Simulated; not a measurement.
Crystal: NbIr.

```
Ir Nb
1.0
     2.85035    0.00000    0.00000
     0.00000    2.85035    0.00000
     0.00000    0.00000    3.86100
Ir Nb
1 1
Direct
  0.00000 0.00000 0.00000
  0.50000 0.50000 0.50000
```

```yaml
Program: an electronic-structure code
Task: relaxation of cell and atoms
Functional: BLYP
Potentials_or_basis: built-in PAW
Cutoff: "420 eV (not typed: the program's choice for these potentials)"
k_mesh: 9 × 9 × 7
Occupations: fermi-dirac, width 0.05 eV
Spin: no spin polarisation
```

At the start: volume 15.68 Å³/atom.

How do energy, volume and symmetry change on relaxing?

It ends after 6 steps and the volume is 16.75 Å³/atom (+6.8 %); space group P4/mmm (No. 123, to 0.05 Å).

Step by step:
| step | energy change (eV) | largest force (eV/Å) | volume (Å³) |
| --- | --- | --- | --- |
| 1 | 0.0000 | 0.0000 | 31.37 |
| 2 | -0.0192 | 0.0000 | 35.65 |
| 3 | -0.1078 | 0.0000 | 33.73 |
| 4 | -0.1092 | 0.0000 | 33.47 |
| 5 | -0.1092 | 0.0000 | 33.49 |
| 6 | -0.1098 | 0.0000 | 33.49 |

Final structure:
```cif
data_structure
_symmetry_space_group_name_H-M 'P 1'
_symmetry_Int_Tables_number 1
_cell_length_a 2.9087
_cell_length_b 2.9087
_cell_length_c 3.9588
_cell_angle_alpha 90.000
_cell_angle_beta 90.000
_cell_angle_gamma 90.000
_cell_volume 33.49
loop_
_atom_site_label
_atom_site_type_symbol
_atom_site_fract_x
_atom_site_fract_y
_atom_site_fract_z
_atom_site_occupancy
Ir1 Ir 0.00000 0.00000 0.00000 1
Nb1 Nb 0.50000 0.50000 0.50000 1
```

Caveat: the plane-wave basis is chosen anew once the cell has moved, so the energies of steps on either side of that aren't comparable; the PAW data sets come from PBE, with cores solved anew for the run's functional, which leaves a small shift of forces and pressure.

The BLYP cell relaxation behind this (2 atoms in its input) took 5.5 s of wall time on 2 threads of Arm Neoverse V2, with a peak memory of 0.33 GiB. Launch command: `dft run input.yaml --threads 2 --pin off --max-ram 5632MiB --backend cpu --events-out ev --progress --plain --runs-dir out`. The host was shared with other jobs. The program was a development build.
